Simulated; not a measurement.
## CdAu3, space group P4/mmm: a comparison of functionals at one structure, step by step

With the program's Python interface.

At the Python prompt:
```pycon
>>> import dft
>>> import pandas as pd
>>> xtal = (
...     dft.Lattice.from_parameters(4.111, 4.111, 4.133, alpha=90.0, beta=90.0, gamma=90.0)
...     .atom("Cd", (0.0, 0.0, 0.0))
...     .atom("Au", (0.0, 0.5, 0.5))
...     .atom("Au", (0.5, 0.0, 0.5))
...     .atom("Au", (0.5, 0.5, 0.0))
... )
>>> calculation = (
...     xtal.calculation()
...     .pseudopotentials("paw")
...     .occupations("cold", width=0.05)
...     .kpoints(6, 6, 6)
... )
>>> rows = []
>>> for value in ["lda", "pbesol", "blyp"]:
...     summary = calculation.functional(value).run(threads=1).report
...     rows.append((value, summary["free_energy_ev"] / len(summary["lattice"]["sites"]), summary["n_iterations"], summary["n_kpoints"]))
...
DeckWarning: basis.ecutwfc = 420 eV, auto-derived from the records' recommended cutoffs: set by Cd (normal level)
>>> table = pd.DataFrame(rows, columns=["functional", "F/atom (eV)", "iterations", "k-points"])
>>> table.round(5)
  functional  F/atom (eV)  iterations  k-points
0        lda -11678.31611           7        40
1     pbesol -11801.47135           6        40
2       blyp -11949.50346           7        40
```

What to keep in mind:
- BLYP can be off by several per cent in the lattices of metals, and by several GPa in the pressure at a fixed cell.
- For a metal this k-point mesh is coarse: on a finer one energies can move by several to tens of meV an atom and pressures by half a GPa or more, differences at one mesh by less.
- Within a few hundredths of an angstrom the cell has the higher group Pm-3m; the lower one is a small distortion.
- Spin-orbit coupling, which matters for elements this heavy, is left out.
- The structure is a deposited one; some such entries were measured under pressure or heat, so a shift against it needn't be the functional's error alone.
- Warnings are shown shortened and without file and line.
- Total energies of different functionals can't be compared; pressures, moments and gaps at this one structure can.
- Hardware and time: 16 s on 1 thread of Arm Neoverse V1, with other jobs on the host, peak memory 0.49 GiB.
